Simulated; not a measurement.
Runs of the program on PtSeS. Symmetry: P3m1, No. 156, trigonal system. Conventional cell: a = 3.682 Å, b = 3.682 Å, c = 5.426 Å, α = 90.00°, β = 90.00°, γ = 120.00°. Pt (site symmetry 3m) is surrounded by 3 S at 2.44 Å and 3 Se at 2.51 Å. Around Se (site symmetry 3m) lie 3 Pt at 2.51 Å. S (site symmetry 3m) is surrounded by 3 Pt at 2.44 Å. The cell comes from a database or a generator and needn't be the stable form of this composition.

| screening (1/Å) | gap on the mesh (eV) | pressure (GPa) | largest force (eV/Å) |
| --- | --- | --- | --- |
| 0.4 | 0.67 | -4.1 | 0.56 |
| 0.6 | 0.57 | -3.2 | 0.45 |
| 0.15 | 0.99 | (c) | (b) |
| 0.2 | 0.89 | -5.0 | 0.66 |
| 0.1 | 1.13 | (d) | 0.70 |
| 0.3 | (a) | -4.6 | 0.61 |

Alike in all rows: task single point; level HSE06 form with a typed share of exact exchange; potentials or basis built-in PAW; no spin polarisation; cell as given; k mesh 4 × 4 × 3; cutoff (eV) 420; smearing fermi-dirac 0.05 eV; the mesh is coarse, so values aren't converged.

Q: Estimate the missing entries.

A: (a) 0.76; (b) 0.68; (c) -5.1; (d) -5.2.

Caveats: all runs use coarse meshes; odd divisions of the mesh miss points on the zone boundary, where band edges often lie, so the gap on the mesh can be too wide; spin-orbit coupling is left out, which moves the levels of the heavy elements; the PAW data sets come from PBE, with cores solved anew for the run's functional, which leaves a small shift of forces and pressure; the thresholds are loose for stress.

A k mesh can miss the band edges, and the runs leave out spin-orbit coupling on Pt, Se.

Time and hardware: 6 timed runs behind this (inputs of 3 atoms) took 11 to 19 s of wall time each (median 16 s), on one NVIDIA H100 GPU, with 2 threads of AMD EPYC 7R13 (Zen 3). The hosts were shared with other jobs. The program was a development build.
